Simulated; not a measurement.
Crystal: TiPd.

```
Pd Ti
1.0
     3.18000    0.00000    0.00000
     0.00000    3.18000    0.00000
     0.00000    0.00000    3.18000
Pd Ti
1 1
Direct
  0.00000 0.00000 0.00000
  0.50000 0.50000 0.50000
```

Below is the output of the program for this cell. Logs are shortened: lines on timing, memory, paths and dates and some standing lists are left out, and cuts for length are marked.

```text
Warning: RAYON_NUM_THREADS=2 ignored (pool sized by the plan → 2); use --threads N
Engine: dft, aarch64-unknown-linux-gnu
Pseudopotentials: kind: paw
Pseudopotential: Pd, paw, valence charge 18, recommended cutoff 420 eV (normal), Pd.paw
Pseudopotential: Ti, paw, valence charge 12, recommended cutoff 420 eV (normal), Ti.paw
Functional definition: PBE
  parameter kappa = 0.804
  parameter beta = 0.06672455060314922
  exchange = pbe_x(kappa = kappa, mu = beta*pi^2/3)
  correlation = pbe_c(beta = beta)
Crystal: 2 atoms, lattice volume = 32.157 Å³
Basis set: ecut = 420 eV, 619 PW (Γ), exchange–correlation on 48×48×48 points (8 copies of the dense FFT grid, shifted against one another)
Bands: 19, of which v1, the nominal top of the filled ones, is band 15 counted from 1 (14 counted from 0)
Symmetry: 48 space group operations
Space group: Pm-3m (ITA 221), of the structure as read, at distance tolerance 3.2e-5 Å
k-points: 35 of 512
Non-local potential: Pd, projectors of the file, l = 0: 2, l = 1: 2, l = 2: 2, l = 3: 1
Non-local potential: Ti, projectors of the file, l = 0: 3, l = 1: 2, l = 2: 3, l = 3: 1
PAW form: soft (Blöchl's): semilocal exchange-correlation on the pseudo side does not see the compensation charge
PAW one-centre angular grid: Pd, 590 points (default); XC on 64 Gauss nodes
PAW one-centre angular grid: Ti, 590 points (default); XC on 64 Gauss nodes
Initial density: superposition of atomic densities (neutral atoms: chi_scale 0, normalization atom), corrected by the library's trained network
Initial wavefunctions: pseudopotential atomic-orbital guess
Functional: x = pbe(κ = 0.804, μ = 0.2195149727645171), c = pbe(β = 0.06672455060314922)
SCF iter   1: F=—  HF=-9473.453385 eV  |F-HF|=—  |Δ(HF+E_count)|=         —  Δρ=1.82e-3  dr2=7.46e-4  ethr=1.77e-3  ⟨swp⟩=5.1  Hψ=2693  notcnv=0
preconditioner: auto → none  [metal: Δε(μ)=0.048 eV  Ē_g=4.517 eV  σ=0.050 eV  W_gap=0.23  n_scr=6 (ndim 8)  ℏωp=24.5 eV  f_vac=0.000  D(μ)=3.58/eV (n_scr^D=56)  sad-step TF]
SCF iter   2: F=—  HF=-9473.454149 eV  |F-HF|=—  |Δ(HF+E_count)|=   7.63e-4  Δρ=1.19e-3  dr2=4.76e-4  ethr=2.49e-6  ⟨swp⟩=2.0  Hψ=1166  notcnv=0
SCF iter   3: F=—  HF=-9473.454152 eV  |F-HF|=—  |Δ(HF+E_count)|=   3.74e-6  Δρ=3.32e-4  dr2=2.70e-5  ethr=1.59e-6  ⟨swp⟩=1.8  Hψ=725  notcnv=0
SCF iter   4: F=—  HF=-9473.454142 eV  |F-HF|=—  |Δ(HF+E_count)|=   9.81e-6  Δρ=6.82e-5  dr2=1.05e-6  ethr=8.99e-8  ⟨swp⟩=2.2  Hψ=1120  notcnv=0
iter 5 did not close the SCF: its close was put off for the readings that it lacked (scf_convergence_deferred on its scf_iter line)
SCF iter   5: F=-9473.454143 eV  HF=-9473.454143 eV  |F-HF|=5.85e-8  |Δ(HF+E_count)|=   1.79e-7  Δρ=1.59e-5  dr2=8.18e-8  ethr=3.50e-9  ⟨swp⟩=2.2  Hψ=951  notcnv=0
SCF iter   6: F=-9473.454143 eV  HF=-9473.454143 eV  |F-HF|=1.11e-10  |Δ(HF+E_count)|=   7.11e-9  Δρ=2.08e-6  dr2=8.62e-10  ethr=2.73e-10  ⟨swp⟩=2.1  Hψ=2084  notcnv=0
SCF 1 converged in 6 iterations: F = -9473.454143 eV  dr2 = 8.62e-10
  greatest PAW one-centre occupation: 0.999 electrons in one spin orbital (limit 2), on the Pd atom at site 0 (counted from 0), in its partial waves of l = 0
SCF converged after 6 iterations
Free energy (F): -9473.454143 eV
Harris-Foulkes:  -9473.454143 eV  (|F-HF|=1.11e-10)
Internal energy: -9473.424761 eV  (E = F + TS)
E sigma→0 (E₀):  -9473.439452 eV
Entropy (-TS):   -0.029381 eV (-14.691 meV/atom)
Fermi energy:    16.917911 eV
--- Per-component energies (eV) ---
  E_band       = -329.820088
  E_kinetic    = 785.204723
  E_local      = -2749.676641  (includes V_loc(G=0)·N_el)
  E_nonlocal   = 222.584616
  E_hartree    = 1122.729115
  E_xc         = -266.931368
  E_vxc        = -334.600176  (∫ρ·V_xc dr)
  E_paw        = -4796.580072  (= ΣΔE_a)
  E_vpaw       = -498.789271  (= ΣTr[D̂ρ^β])
  E_aug_tail   = 0.000351  (compensation charges beyond the density's cutoff)
  E_ewald      = -3790.755485
  E_smearing   = -0.029381  (= −TS)
  E_closure    = -0.000000  (closes the sum)
  Σ components = -9473.454143   (vs F -9473.454143, Δ=0.00e0)
--- Forces (eV/Å), atoms counted from 1 ---
  atom   1  Pd    -0.00000000    -0.00000000     0.00000000
  atom   2  Ti     0.00000000     0.00000000     0.00000000
  max |Σ_I F_I| component: 4.47e-30 eV/Å
--- Stress (GPa, compression-positive) ---
       -0.454881      -0.000000       0.000000
        0.000000      -0.454881       0.000000
        0.000000      -0.000000      -0.454881
  P = ⅓ Tr σ = -0.4549 GPa (-4.549 kbar)
--- Band table (eV; the first three rows and the last of 35) ---
  k-point 0: bands = ["-68.1543", "-40.5832", "-33.8502", "-33.8502", "-33.8502", "-16.7426", "-16.7426", "-16.7426", "9.6629", "11.8621", "11.8621", "13.9451", "13.9451", "13.9451", "17.3885", "17.3885", "19.0420", "19.0420", "19.0420"]
  k-point 1: bands = ["-68.1539", "-40.5816", "-33.8559", "-33.8496", "-33.8496", "-16.7663", "-16.7415", "-16.7415", "9.9424", "11.9648", "12.0213", "13.8980", "13.8980", "13.9962", "17.2257", "17.4434", "18.6961", "18.6961", "18.9600"]
  k-point 2: bands = ["-68.1531", "-40.5776", "-33.8695", "-33.8482", "-33.8482", "-16.8231", "-16.7388", "-16.7388", "10.7136", "12.2408", "12.4428", "13.7884", "13.7884", "14.1264", "16.8044", "17.4776", "18.0305", "18.0305", "18.7557"]
  k-point 34: bands = ["-68.1474", "-40.5430", "-33.8850", "-33.8850", "-33.8850", "-16.8685", "-16.8685", "-16.8685", "12.6031", "12.6031", "12.6031", "15.0607", "15.0607", "15.2785", "15.2785", "15.2785", "19.2469", "19.2469", "23.7078"]
```

What input gives this log?

Single point with PBE, no spin polarisation. The files as run (others can give the same):

input.yaml
```yaml
crystal:
  lattice:
    - [3.18, 0.0, 0.0]
    - [0.0, 3.18, 0.0]
    - [0.0, 0.0, 3.18]
  atoms:
    - { symbol: Pd, position: [0.0, 0.0, 0.0] }
    - { symbol: Ti, position: [0.5, 0.5, 0.5] }
hamiltonian:
  xc: pbe
  pseudopotentials: { kind: paw }
kpoints:
  mp_grid: { grid: [8, 8, 8] }
scf:
  occupations: { method: fermi_dirac, width: 0.05 }
output:
  forces: true
  stress: true
  eigenvalues: true
```

Potentials or basis: built-in PAW.
Launch:
```console
$ dft run input.yaml --threads 2 --pin off --max-ram 5120MiB --backend cpu --events-out ev --progress --plain --runs-dir out
```
